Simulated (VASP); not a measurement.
Write the native input for VASP 6.6.1 that does the following.

| Property | Result |
| --- | --- |
| Task | single point |
| Functional | PBEsol |
| Potentials or basis | VASP PAW PBE potentials, release 64 (Te, Pd) |
| Cutoff | 520 eV |
| k mesh | 6 × 6 × 4 |
| Occupations | gaussian, width 0.05 eV |
| Spin | collinear spin, zero start |
| Starting moments | [0.0, 0.0, 0.0] μB |
| Dipole correction | no |
| Further INCAR settings | ALGO = Fast; EDIFF = 1e-06; NBANDS = 22 |

The structure of Te2Pd lies in POSCAR:

```
Te2Pd
1.0
    4.0279999100      0.0000000000      0.0000000000
   -2.0139999500      3.4883502500      0.0000000000
    0.0000000000      0.0000000000      5.1180000600
Te Pd
2 1
Direct
    0.3333333333      0.6666666667      0.2500000000
    0.6666666667      0.3333333333      0.7500000000
    0.0000000000      0.0000000000      0.0000000000
```

The input as run:

INCAR

```
PREC = Accurate ; ENCUT = 520
EDIFF = 1E-6 ; ISMEAR = 0
SIGMA = 0.05 ; LREAL = False
LASPH = True ; NELM = 150
ALGO = Fast ; ISIF = 2
LWAVE = False ; LCHARG = False
ISPIN = 2 ; MAGMOM = 0 0 0
LORBIT = 11 ; LMAXMIX = 4
GGA = PS ; NBANDS = 22
```

KPOINTS

```
Automatic mesh
0
Gamma
  6 6 4
```

Potentials or basis: VASP PAW PBE potentials, release 64 (Te, Pd).

Run with:

```bash
$ cat potpaw_PBE.64/Te/POTCAR potpaw_PBE.64/Pd/POTCAR > POTCAR
$ mpirun -np 1 vasp_std > vasp.out
```

Results of the run:

```
Pressure                                              : 2.9 GPa
Largest force                                         : 0.810 eV/Å
Band gap on the k mesh                                : none (metal or under the smearing width)
Net moment                                            : 0.00 μB per cell
Valence electrons inside the program's atomic spheres : Te 3.33; Pd 9.68
```

Caveat: the PAW data sets were made with another functional, which shifts forces and pressure a little.

Wall time 35 s on 1 thread of Intel(R) Xeon(R) Platinum 8559C (Emerald Rapids), on a shared host, peak memory 0.24 GiB.
